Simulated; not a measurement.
# Sensitivity of the gradients in SiO2 to the input

Cell: a computed structure from the Materials Project (it need not be an observed phase).

```cif
data_SiO2
_symmetry_space_group_name_H-M 'P2_1'
_symmetry_Int_Tables_number 4
_cell_length_a 4.9308
_cell_length_b 8.1797
_cell_length_c 5.0051
_cell_angle_alpha 90.000
_cell_angle_beta 118.368
_cell_angle_gamma 90.000
loop_
_atom_site_label
_atom_site_type_symbol
_atom_site_symmetry_multiplicity
_atom_site_Wyckoff_symbol
_atom_site_fract_x
_atom_site_fract_y
_atom_site_fract_z
Si1 Si 2 a 0.5815 0.9378 0.3495
Si2 Si 2 a 0.7458 0.5637 0.3062
O5 O 2 a 0.4512 0.9463 0.5902
O6 O 2 a 0.6508 0.7507 0.3094
O7 O 2 a 0.1091 0.5454 0.5341
O8 O 2 a 0.6775 0.5113 0.9694
```

One atom of each set is listed.

Reference run. All values are calculated (DFT, PBE, plane waves and PAW, scalar-relativistic, 420 eV cutoff, Γ-centred 5×3×5 k-points, Fermi–Dirac smearing 0.02 eV), not measured.

(1) The input is changed as follows: `scf.convergence.dr2_threshold`: not typed → 1e-06; `basis.ecutwfc`: not typed → 600 eV. What happens to V_zz (10²¹ V/m²) and η?

Answers

(1) 

```tsv
site	V_zz reference	η reference	V_zz changed	η changed
Si1	0.40	0.53	0.40	0.53
Si2	0.37	0.21	0.37	0.21
O5	9.05	0.23	9.07	0.23
O6	10.15	0.03	10.18	0.03
O7	9.40	0.15	9.43	0.15
O8	9.19	0.20	9.21	0.20
```

No V_zz moves by more than 0.03. SCF iterations: 7 and 6. New warnings: force scf threshold loose, stress scf threshold loose.

On the reference run: At this cell the principal stresses reach 5 GPa in size with PBE, which can matter for small gradients. The largest force is 0.3 eV/Å, so the atoms aren't at the calculated equilibrium and relaxing them would move these values.

Of two timed runs behind this (inputs of 12 atoms), the shorter took 31 s of wall time and the longer 45 s, on one thread of Arm Neoverse V1. Launch command: `dft run input.yaml --threads 1 --pin off --max-ram 2560MiB --backend cpu --events-out ev --progress --plain --runs-dir out`. The hosts were shared, so the times are rough. The program was a development build.
